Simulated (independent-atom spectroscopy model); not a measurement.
X-ray fluorescence of NaSbTe₂

Material: NaSbTe₂, density 5.235 g/cm³ (from a DFT-relaxed cell). Simulated primary fluorescence of a thick homogeneous sample (Sherman equation, xraylib cascade cross sections); no secondary enhancement or detector response. Only a fixed set of main lines is modelled (Kα, Kβ; from Sc Lℓ, Lη, Lα, Lβ1-4,6,15, Lγ1-3; from Gd Mα and Mβ, which are rough), and Siegbahn partners within 80 eV are merged at their weighted mean. Lines under 1 keV or 0.3 % are left out.

Conditions: 40 keV photons, incidence 45°, take-off 45° from the surface.

| energy (keV) | assignment | relative intensity | depth (μm) |
| --- | --- | --- | --- |
| 3.604 | Sb Lα1,2 | 0.31 | 3.1 |
| 3.768 | Te Lα1,2 | 0.68 | 3.5 |
| 4.029 | Te Lβ1 | 0.42 | 4.1 |
| 26.111 | Sb Kα2 | 23.9 | 45 |
| 26.359 | Sb Kα1 | 45.0 | 45 |
| 27.202 | Te Kα2 | 53.3 | 47 |
| 27.472 | Te Kα1 | 100.0 | 47 |
| 29.710 | Sb Kβ1,3 | 14.1 | 50 |
| 30.393 | Sb Kβ2 | 2.8 | 51 |
| 30.978 | Te Kβ1,3 | 22.9 | 38 |
| 31.704 | Te Kβ2 | 4.6 | 39 |

The depth is the 1/e sampling depth of each line in this geometry.

Q: How do the shares of the listed intensity compare with the atomic fractions?

A: Te: 67.9 % of the intensity, 50.0 % of the atoms; Sb: 32.1 % of the intensity, 25.0 % of the atoms. Excitation, fluorescence yield and absorption in the matrix differ from line to line. No peak is listed for Na (not excited, outside the range or under the cut).
